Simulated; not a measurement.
**Ti$_{2}$HC under strains and displacements**

All numbers below come from DFT PBEsol, scalar-relativistic, plane waves, PAW.

Plane waves to 420 eV, a k mesh through Γ of 15×15×15 on the computed 4-atom cell and Gaussian smearing (0.10 eV); no spin polarisation.

Reference cell:

```
CELL_PARAMETERS angstrom
1.54828 0.89390 4.79488
-1.54828 0.89390 4.79488
0.00000 -1.78780 4.79488
ATOMIC_POSITIONS crystal
Ti 0.75605 0.75605 0.75605
Ti 0.24395 0.24395 0.24395
H 0.00000 0.00000 0.00000
C 0.50000 0.50000 0.50000
```

Each variant moves atoms of this cell by the vectors given, if any (Å), and then applies a symmetric strain (tensor components, Cartesian axes). The reference cell isn't relaxed at this level. Energies are per atom at zero smearing, counted from the lowest variant. Pressure is positive in compression.

1. strain (xx yy zz yz xz xy, %) 4.36 4.36 2.86 0.00 0.00 0.00; moves: Ti1 (0.000, 0.000, 0.212); Ti2 (0.000, 0.000, -0.212)
2. strain (xx yy zz yz xz xy, %) 0.08 0.08 1.58 0.00 0.00 0.00; moves: Ti1 (0.000, 0.000, 0.212); Ti2 (0.000, 0.000, -0.212)
3. strain (xx yy zz yz xz xy, %) -0.02 -0.02 -1.52 0.00 0.00 0.00; moves: Ti1 (0.000, 0.000, 0.212); Ti2 (0.000, 0.000, -0.212)
4. strain (xx yy zz yz xz xy, %) 0.37 0.37 1.87 0.00 0.00 0.00; moves: Ti1 (0.000, 0.000, 0.141); Ti2 (0.000, 0.000, -0.141)
5. strain (xx yy zz yz xz xy, %) -4.90 -4.90 1.10 0.00 0.00 0.00; moves: Ti1 (0.000, 0.000, -0.141); Ti2 (0.000, 0.000, 0.141)
6. strain (xx yy zz yz xz xy, %) 0.43 5.45 -1.53 -0.68 0.00 0.00; moves: Ti1 (0.000, -0.183, 0.107); Ti2 (0.000, 0.183, -0.107)
7. strain (xx yy zz yz xz xy, %) -1.01 -1.01 -2.51 0.00 0.00 0.00; moves: Ti1 (0.000, 0.000, 0.212); Ti2 (0.000, 0.000, -0.212)

```json
{"result": "A", "ΔE (meV/atom)": "155.8", "P (GPa)": "17.83", "largest force (eV/Å)": "5.34"}
{"result": "B", "ΔE (meV/atom)": "26.9", "P (GPa)": "6.23", "largest force (eV/Å)": "2.84"}
{"result": "C", "ΔE (meV/atom)": "206.8", "P (GPa)": "25.52", "largest force (eV/Å)": "6.23"}
{"result": "D", "ΔE (meV/atom)": "98.0", "P (GPa)": "0.46", "largest force (eV/Å)": "3.77"}
{"result": "E", "ΔE (meV/atom)": "260.8", "P (GPa)": "34.34", "largest force (eV/Å)": "6.99"}
{"result": "F", "ΔE (meV/atom)": "0.0", "P (GPa)": "5.01", "largest force (eV/Å)": "3.03"}
{"result": "G", "ΔE (meV/atom)": "124.6", "P (GPa)": "-3.11", "largest force (eV/Å)": "3.44"}
```

Problem. Which variant gave which result?

Solution. A is 2, B is 5, C is 3, D is 6, E is 7, F is 4, G is 1.

Time and hardware: 7 timed runs behind this (PBEsol single point; inputs of 4 atoms) needed 12 to 40 s of wall time each (median 12 s), on one thread (processor not recorded). The program was a development build.
